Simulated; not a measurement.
Deforming ScCd

```
CELL_PARAMETERS angstrom
3.52626 0.00000 0.00000
0.00000 3.52626 0.00000
0.00000 0.00000 3.52626
ATOMIC_POSITIONS crystal
Sc 0.50000 0.50000 0.50000
Cd 0.00000 0.00000 0.00000
```

Atoms are numbered in the order listed.

Structure from Materials Project entry mp-1211 (possibly hypothetical), not relaxed further.

Spin polarisation is left out, and whether a magnetic state lies lower isn't shown here.

These are results of an electronic-structure code, DFT, r2SCAN, PAW with the program's default frozen-core files, scalar-relativistic, not measurements.

Numerical set-up: a Γ-centred 9×9×9 k mesh, Fermi–Dirac smearing of 0.05 eV, cutoff 500 eV, no spin polarisation; the PAW files were made with PBE, and the program remakes their frozen cores for this functional.

The unchanged cell is at -0.24 GPa.

In a metal, stresses and small energies carry noise from the k mesh.

x, y and z are the Cartesian axes of the cell as listed; fractional coordinates follow a strain, and an engineering shear is twice the off-diagonal strain component.

With xy engineering shear strain of +2 %: energy change +1.7 meV/atom; stress change (xx, yy, zz, yz, xz, xy) 0.04, 0.04, 0.02, 0.00, 0.00, -1.25 GPa, compression positive.

**Question.** With this change (equal xy, yz and zx engineering shear strains of +1.5 %), what becomes of the energy and stress?

**Answer.** Energy change +2.8 meV/atom; stress change (xx, yy, zz, yz, xz, xy) 0.05, 0.05, 0.05, -0.90, -0.90, -0.90 GPa, compression positive.

With atom 1 (Sc) moved by (0.0173, 0.0173, 0.0173) Å: energy change +0.8 meV/atom; stress change (xx, yy, zz, yz, xz, xy) 0.02, 0.02, 0.02, 0.01, 0.01, 0.01 GPa, compression positive; change of the force on Sc1 (-0.062, -0.062, -0.062) eV/Å.

**Question.** What force constant does this one finite step give for Sc1 along its displacement (all its periodic images move with it)?

**Answer.** k = −ΔF·u/|u|² = 3.57 eV/Å², so the force pulls the atom back.

Run times: 4 timed runs behind this (inputs of 2 atoms) needed 6.9 to 17 s of wall time each, on one thread (processor not recorded). The program was a development build.
